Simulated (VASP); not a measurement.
## SiF4 in VASP: the effect of functional

SiF4:

```
CELL_PARAMETERS angstrom
-2.70500 2.70500 2.70500
2.70500 -2.70500 2.70500
5.41000 5.41000 0.00000
ATOMIC_POSITIONS crystal
Si 0.92409 0.00073 0.97638
Si 0.42409 0.50073 0.47638
F 0.19098 0.17182 0.17791
F 0.69098 0.67182 0.67791
F 0.67498 0.99982 0.00591
F 0.17498 0.49982 0.50591
F 0.69098 0.67182 0.33391
F 0.19098 0.17182 0.83391
F 0.01898 0.65582 0.00591
F 0.51898 0.15582 0.50591
```

The cell isn't the ideal one: atoms moved 0.5 Å in one direction.

Alike in all runs:

```yaml
Program: VASP 6.6.1
Task: band structure
Cutoff: 520 eV
k_mesh: 5 × 5 × 3
Occupations: fermi-dirac, width 0.05 eV
Spin: no spin polarisation
```

```csv
functional,potentials or basis,gap on the mesh (eV),pressure (GPa),largest force (eV/Å)
LDA,"VASP PAW LDA potentials, release 64 (Si, F)",4.36,15.1,46.20
PBE,"VASP PAW PBE potentials, release 64 (Si, F)",4.58,20.4,47.70
PBEsol,"VASP PAW PBE potentials, release 64 (Si, F)",4.52,18.9,47.77
RPBE,"VASP PAW PBE potentials, release 64 (Si, F)",4.72,22.6,48.12
revPBE,"VASP PAW PBE potentials, release 64 (Si, F)",4.73,22.3,48.04
BLYP,"VASP PAW PBE potentials, release 64 (Si, F)",4.61,21.1,47.25
AM05,"VASP PAW PBE potentials, release 64 (Si, F)",?,?,?
PW91,"VASP PAW PBE potentials, release 64 (Si, F)",4.62,20.2,47.57
r2SCAN,"VASP PAW PBE potentials, release 64 (Si, F)",5.43,16.1,47.15
SCAN,"VASP PAW PBE potentials, release 64 (Si, F)",5.35,15.7,46.91
TPSS,"VASP PAW PBE potentials, release 64 (Si, F)",4.92,20.2,48.86
```

What does the run with functional AM05 give?

gap on the mesh 4.63 eV; pressure 19.6 GPa; largest force 47.86 eV/Å.

Caveats: the PAW data sets were made with another functional, which shifts forces and pressure a little (some runs); forces of over 1 eV/Å show positions far from the minimum, so gaps and moduli don't describe the material at rest (some runs).

Time and hardware: 11 timed runs behind this (inputs of 10 atoms) took 5.6 to 20 min of wall time each (median 6.7 min), on one MPI rank of Intel Xeon Platinum 8488C (Sapphire Rapids). For example: PW91 band structure, 5.6 min; BLYP band structure, 6.2 min; LDA band structure, 6.4 min; PBE band structure, 6.7 min; r2SCAN band structure, 19 min; SCAN band structure, 20 min. Launch command: `mpirun -np 1 vasp_std > vasp.out`. The times give a sense of scale, and aren't a controlled comparison. The hosts were shared, so the times are rough.
